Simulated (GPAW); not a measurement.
# YbSe (Fm-3m) in GPAW: equation of state

How stiff is YbSe in PBE, and what volume does it want? The cell is scaled to several volumes.

Program: GPAW 26.7.0. These are calculated values, not measurements. Logs are shortened: lines on timing, memory, paths and dates and some standing lists are left out, and cuts for length are marked. The log counts tension as positive stress, the text compression.

## (1) Starting point

Symmetry: Fm-3m, No. 225, cubic system. The conventional cell has a = 5.867 Å, b = 5.867 Å, c = 5.867 Å, α = 90.00°, β = 90.00°, γ = 90.00°. Yb (site symmetry m-3m) has 6 Se at 2.93 Å as nearest neighbours. Se (site symmetry m-3m) is surrounded by 6 Yb at 2.93 Å.

## (2) Equation of state, PBE, collinear spin, ferromagnetic start

run.py

```python
from ase.eos import EquationOfState
from ase.io import Trajectory, read
from ase.units import GPa
from gpaw import GPAW, PW

atoms = read('YbSe.xyz')
atoms.set_initial_magnetic_moments([1.0, 0.0])

traj = Trajectory('eos.traj', 'w')
volumes, energies = [], []
for x in [0.94, 0.96, 0.98, 1.0, 1.02, 1.04, 1.06]:
    a = atoms.copy()
    a.set_cell(atoms.cell * x**(1 / 3), scale_atoms=True)
    calc = GPAW(mode=PW(800),
                xc='PBE',
                kpts={'size': (8, 8, 8), 'gamma': True},
                occupations={'name': 'fermi-dirac', 'width': 0.05},
                nbands=29,
                convergence={'density': 1e-05, 'energy': 1e-05},
                maxiter=150,
                txt=f'eos-{x:.2f}.txt')
    a.calc = calc
    energies.append(a.get_potential_energy(force_consistent=True))
    volumes.append(a.get_volume())
    p = -a.get_stress()[:3].mean() / GPa
    calc.write(f'eos-{x:.2f}.gpw')
    traj.write(a)
    print(f'{x:.2f} {volumes[-1]:10.4f} A^3 {energies[-1]:14.6f} eV {p:9.3f} GPa', flush=True)

v0, e0, B = EquationOfState(volumes, energies, eos='birchmurnaghan').fit()
print(f'V0 = {v0:.4f} A^3, E0 = {e0:.6f} eV, B0 = {B / GPa:.2f} GPa')
```

YbSe.xyz

```xyz
2
Lattice="0.0000000000 2.9335000000 2.9335000000 2.9335000000 0.0000000000 2.9335000000 2.9335000000 2.9335000000 0.0000000000" Properties=species:S:1:pos:R:3 pbc="T T T"
Yb     0.0000000000      0.0000000000      0.0000000000
Se     2.9335000000      2.9335000000      2.9335000000
```

Potentials or basis: GPAW PAW data sets (gpaw-data 1.2.1), pw.

Run with:

```bash
OMP_NUM_THREADS=1 python run.py
```

Standard output:

```text
__  _  _
 | _ |_)|_||  |
 |__||  | ||/\| - 26.7.0

Input parameters:
  mode=PW(ecut=800.0),
  convergence={'density': 1e-05, 'energy': 1e-05},
  kpts=MonkhorstPack(size=(8, 8, 8), gamma=True),
  maxiter=150,
  nbands=29,
  occupations=Occupations(name='fermi-dirac', width=0.05),
  xc=XC(name='PBE')

Diagonalizing LCAO Hamiltonian
Converting LCAO to pw mode

                Se

       Yb

Atoms  # Å, Bohr magnetons
|   | symbol |        x |        y |        z |    initial magnetic moments |
|---|--------|----------|----------|----------|-----------------------------|
| 0 |     Yb | 0.000000 | 0.000000 | 0.000000 | ( 0.0000,  0.0000,  1.0000) |
| 1 |     Se | 2.873616 | 2.873616 | 2.873616 | ( 0.0000,  0.0000,  0.0000) |

Unit cell  # Å
| periodic |        x |        y |        z |  lengths |    angles |
|----------|----------|----------|----------|----------|-----------|
|      yes | 0.000000 | 2.873616 | 2.873616 | 4.063907 | 60.000000 |
|      yes | 2.873616 | 0.000000 | 2.873616 | 4.063907 | 60.000000 |
|      yes | 2.873616 | 2.873616 | 0.000000 | 4.063907 | 60.000000 |

Number of symmetries: 48
Symmetry operations  # r_c * U_cc + t_c -> r_c
|    | kind |            matrix            |
|----|------|------------------------------|
|  0 |  σ   |  1, 0, 0,  1, 0,-1,  1,-1, 0 |
|  1 |  C2  |  1, 0, 0,  1,-1, 0,  1, 0,-1 |
|  2 |  E   |  1, 0, 0,  0, 1, 0,  0, 0, 1 |
|  3 |  σ   |  1, 0, 0,  0, 0, 1,  0, 1, 0 |
|  4 |  C4  |  1, 0,-1,  1, 0, 0,  1,-1, 0 |
|  5 |  S6  |  1, 0,-1,  1,-1, 0,  1, 0, 0 |
|  6 |  σ   |  1, 0,-1,  0, 1,-1,  0, 0,-1 |
|  7 |  C3  |  1, 0,-1,  0, 0,-1,  0, 1,-1 |
|  8 |  S6  |  1,-1, 0,  1, 0, 0,  1, 0,-1 |
|  9 |  C4  |  1,-1, 0,  1, 0,-1,  1, 0, 0 |
| 10 |  C3  |  1,-1, 0,  0,-1, 1,  0,-1, 0 |
| 11 |  σ   |  1,-1, 0,  0,-1, 0,  0,-1, 1 |
| 12 |  σ   |  0, 1, 0,  1, 0, 0,  0, 0, 1 |
| 13 |  C4  |  0, 1, 0,  0, 1,-1, -1, 1, 0 |
| 14 |  C3  |  0, 1, 0,  0, 0, 1,  1, 0, 0 |
| 15 |  S6  |  0, 1, 0, -1, 1, 0,  0, 1,-1 |
| 16 |  C2  |  0, 1,-1,  1, 0,-1,  0, 0,-1 |
| 17 |  σ   |  0, 1,-1,  0, 1, 0, -1, 1, 0 |
| 18 |  S4  |  0, 1,-1,  0, 0,-1,  1, 0,-1 |
| 19 |  C4  |  0, 1,-1, -1, 1, 0,  0, 1, 0 |
| 20 |  C3  |  0, 0, 1,  1, 0, 0,  0, 1, 0 |
| 21 |  σ   |  0, 0, 1,  0, 1, 0,  1, 0, 0 |
| 22 |  S6  |  0, 0, 1,  0,-1, 1, -1, 0, 1 |
| 23 |  C4  |  0, 0, 1, -1, 0, 1,  0,-1, 1 |
| 24 |  S4  |  0, 0,-1,  1, 0,-1,  0, 1,-1 |
| 25 |  C3  |  0, 0,-1,  0, 1,-1,  1, 0,-1 |
| 26 |  C2  |  0, 0,-1,  0,-1, 0, -1, 0, 0 |
| 27 |  S6  |  0, 0,-1, -1, 0, 0,  0,-1, 0 |
| 28 |  S4  |  0,-1, 1,  1,-1, 0,  0,-1, 0 |
| 29 |  C4  |  0,-1, 1,  0, 0, 1, -1, 0, 1 |
| 30 |  C2  |  0,-1, 1,  0,-1, 0,  1,-1, 0 |
| 31 |  σ   |  0,-1, 1, -1, 0, 1,  0, 0, 1 |
| 32 |  C3  |  0,-1, 0,  1,-1, 0,  0,-1, 1 |
| 33 |  S6  |  0,-1, 0,  0, 0,-1, -1, 0, 0 |
| 34 |  S4  |  0,-1, 0,  0,-1, 1,  1,-1, 0 |
| 35 |  C2  |  0,-1, 0, -1, 0, 0,  0, 0,-1 |
| 36 |  C2  | -1, 1, 0,  0, 1, 0,  0, 1,-1 |
| 37 |  S6  | -1, 1, 0,  0, 1,-1,  0, 1, 0 |
| 38 |  S4  | -1, 1, 0, -1, 0, 1, -1, 0, 0 |
| 39 |  C3  | -1, 1, 0, -1, 0, 0, -1, 0, 1 |
| 40 |  S6  | -1, 0, 1,  0, 0, 1,  0,-1, 1 |
| 41 |  C2  | -1, 0, 1,  0,-1, 1,  0, 0, 1 |
| 42 |  C3  | -1, 0, 1, -1, 1, 0, -1, 0, 0 |
| 43 |  S4  | -1, 0, 1, -1, 0, 0, -1, 1, 0 |
| 44 |  C2  | -1, 0, 0,  0, 0,-1,  0,-1, 0 |
| 45 |  i   | -1, 0, 0,  0,-1, 0,  0, 0,-1 |
| 46 |  σ   | -1, 0, 0, -1, 1, 0, -1, 0, 1 |
| 47 |  C2  | -1, 0, 0, -1, 0, 1, -1, 1, 0 |

BZ-sampling:
  Number of BZ points: 512
  Number of IBZ points: 29

  Monkhorst-Pack size: [8, 8, 8]
  Monkhorst-Pack shift: [0.0625, 0.0625, 0.0625]

K-points  # in reciprocal-cell coordinates
|     |                                coordinates |     weight |
|-----|--------------------------------------------|------------|
|   0 | (  0.00000000,   0.00000000,   0.00000000) | 0.00195312 |
|   1 | (  0.12500000,   0.12500000,   0.00000000) | 0.01171875 |
|   2 | (  0.12500000,   0.12500000,   0.12500000) | 0.01562500 |
|   3 | (  0.25000000,   0.12500000,   0.12500000) | 0.02343750 |
|   4 | (  0.25000000,   0.25000000,   0.00000000) | 0.01171875 |
|   5 | (  0.25000000,   0.25000000,   0.12500000) | 0.04687500 |
|   6 | (  0.25000000,   0.25000000,   0.25000000) | 0.01562500 |
|   7 | (  0.37500000,   0.25000000,  -0.37500000) | 0.04687500 |
|   8 | (  0.37500000,   0.25000000,   0.12500000) | 0.04687500 |
|   9 | (  0.37500000,   0.25000000,   0.25000000) | 0.04687500 |
| ... |                                            |            |
|  28 | (  0.50000000,   0.50000000,   0.50000000) | 0.00781250 |

Plane wave coefficients: 2468
Cutoff: 800.0 eV

Spin-components: 2 (collinear spins)
Bands:           29
Projectors:      13
Spin-degeneracy: 1
Datatype:        complex128

Density:
  Valence electrons: 30.0
  Components: 2
  Grid points: [27 27 27]
  Charge: 0.0  # |e|

Potential:
  Grid points: [27 27 27]

species:
  Yb:
    name:    Ytterbium
    Z:       70.0
    valence: 24
    core:    46
    charge:  0.0  # [|e|]
    compensation charges:
      type: gauss
      rc: 0.35  # [Å]
      lmax: 2
    cutoffs:
      filter: 1.17  # [Å]
      core: 1.64  # [Å]
    projectors
    | kind |    occ | energy [eV] | rcut [Å] |
    |------|--------|-------------|----------|
    |   5s |  2.000 |     -54.928 |    1.164 |
    |   6s |  2.000 |      -3.920 |    1.164 |
    |   5p |  6.000 |     -27.426 |    1.164 |
    |   6p |  0.000 |      -1.107 |    1.164 |
    |   5d |  0.000 |      -0.667 |    1.164 |
    |   4f | 14.000 |      -3.009 |    1.164 |
    |    d |        |      26.544 |    1.164 |
    |    f |        |      24.202 |    1.164 |

    Using partial waves for Yb as LCAO basis

  Se:
    name:    Selenium
    Z:       34.0
    valence: 6
    core:    28
    charge:  0.0  # [|e|]
    compensation charges:
      type: gauss
      rc: 0.27  # [Å]
      lmax: 2
    cutoffs:
      filter: 1.77  # [Å]
      core: 2.67  # [Å]
    projectors
    | kind |    occ | energy [eV] | rcut [Å] |
    |------|--------|-------------|----------|
    |   4s |  2.000 |     -17.277 |    0.847 |
    |   4p |  4.000 |      -6.512 |    1.005 |
    |    s |        |       9.935 |    0.847 |
    |    p |        |      20.699 |    1.005 |
    |    d |        |       0.000 |    0.847 |

    Using partial waves for Se as LCAO basis

Reference energy: -448688.804772  # eV

eigensolver:
  PPCG
  Converge bands: occupied
  niter=2

density mixing:
  MSR1-Mixer
  Pratt-step length: 0.05
  Maximum mixing coefficient: 0.75
  Old densities: 10
  SVD Regularization: 0.005
  Good broyden scale: 1.0
  Trust region scale: 1.0
  Backstep threshold: 4.0
  History deletion threshold: 6.0
  Fourier metric: weight=20.0, sigma=0.015

occupation numbers:
  Fermi-Dirac:
    width: 0.0500  # eV

poisson solver:
  ecut: 6400.0  # eV

xc functional:
  name: PBE with 2 nearest neighbor stencil

convergence criteria:
- Maximum integral of absolute [dens]ity change: 1e-05 electrons / valence electron
- Maximum [total energy] change in last 3 cyles: 1e-05 eV / valence electron
- Maximum integral of absolute [eigenst]ate change: 4e-08 eV^2 / valence electron
maximum number of iterations: 150

SCF iterations
|iter     | |      energy | eigst |  dens |  magmom |
|---------|-|-------------|-------|-------|---------|
|iter:   1| |  -14.536146 | -0.13 |       |  +0.8289|
|iter:   2| |  -12.786719 | -2.03 | -0.96 |  +0.7875|
|iter:   3| |  -12.144083 | -0.27 | -1.01 |  +0.3312|
|iter:   4| |   -9.194623 | -0.64 | -0.71 |  +0.4229|
|iter:   5| |   -8.565248 | -1.73 | -1.32 |  +0.2556|
|iter:   6| |   -8.535536 | -2.94 | -1.68 |  +0.1280|
|iter:   7| |   -8.545858 | -2.49 | -2.01 |  +0.0093|
|iter:   8| |   -8.534204 | -3.90 | -1.99 |  -0.0469|
|iter:   9| |   -8.526467 | -3.38 | -2.11 |  -0.0350|
|iter:  10| |   -8.527290 | -4.51 | -2.89 |  -0.0063|
|iter:  11| |   -8.526853 | -5.29 | -2.92 |  +0.0001|
|iter:  12| |   -8.526684 | -5.81 | -3.25 |  +0.0015|
|iter:  13| |   -8.526649c| -6.89 | -3.66 |  +0.0011|
|iter:  14| |   -8.526624c| -7.08 | -3.98 |  +0.0001|
|iter:  15| |   -8.526628c| -8.62c| -4.71 |  -0.0000|
|iter:  16| |   -8.526628c| -9.17c| -5.37c|  -0.0000|

Converged in 16 steps
Energy contributions relative to reference atoms: (reference = -448688.804772)

Energy contributions:
  Kinetic:         -17.842025
  Coulomb:          17.368726
  Zero:              0.247053
  External:          0.000000
  Xc:               -8.294701
  Entropy:          -0.011361
  Spinorbit:         0.000000
  ----------------------------
  Free energy:      -8.532308
  Extrapolated:     -8.526628

dipole moment: (-26.412495, -26.412495, -26.412495)  # |e|*Ang

Total magnetic moment: (0.000000, 0.000000, -0.000001)

Local magnetic moments
|        x |        y |        z |
|----------|----------|----------|
| 0.000000 | 0.000000 | 0.000008 |  # Yb   0
| 0.000000 | 0.000000 | 0.000015 |  # Se   1

Fermi level: 8.995
Eigenvalues  # (at kpt = [0.000, 0.000, 0.000])
| band index |      eig [eV] | occ [0-1] |      eig [eV] | occ [0-1] |
|------------|---------------|-----------|---------------|-----------|
|          0 |       -42.539 |     1.000 |       -42.539 |     1.000 |
|        ... |               |           |               |           |
|          7 |         6.513 |     1.000 |         6.513 |     1.000 |
|          8 |         8.582 |     1.000 |         8.582 |     1.000 |
|          9 |         8.691 |     0.998 |         8.691 |     0.998 |
|         10 |         8.691 |     0.998 |         8.691 |     0.998 |
|         11 |         8.691 |     0.998 |         8.691 |     0.998 |
|         12 |         8.988 |     0.536 |         8.988 |     0.536 |
[... 8 lines left out ...]
|         21 |        16.499 |     0.000 |        16.499 |     0.000 |
|         22 |        23.239 |     0.000 |        23.239 |     0.000 |
|        ... |               |           |               |           |
|         28 |        27.568 |     0.000 |        27.568 |     0.000 |

No gap
No difference between direct/indirect transitions

Stress tensor  # eV/Ang^3
|         x |         y |         z |
|-----------|-----------|-----------|
| -0.022573 | -0.000000 | -0.000000 |
| -0.000000 | -0.022573 | -0.000000 |
| -0.000000 | -0.000000 | -0.022573 |

# Writing to eos-0.94.gpw (mode='')
```

It took 17 min on 1 thread of AMD EPYC 7R43 (Zen 3), shared host; peak memory 0.53 GiB.

What came out:

* Equilibrium volume: 25.27 Å³/atom
* Bulk modulus: 51 GPa
* Pressure derivative of the bulk modulus: 4.5

Energy against volume, from the lowest point:
```csv
volume (Å³/atom),energy (meV/atom)
23.729,16.71
24.234,7.25
24.739,1.81
25.244,0.00
25.749,1.41
26.254,5.70
26.759,12.61
```

Caveat: one-centre terms of the f shell are cut off; spin-orbit coupling is left out, which moves the levels of the heavy elements; without U or exact exchange the f levels are misplaced, which can shift volumes. The state reached can hang on the start; a lower one may exist.
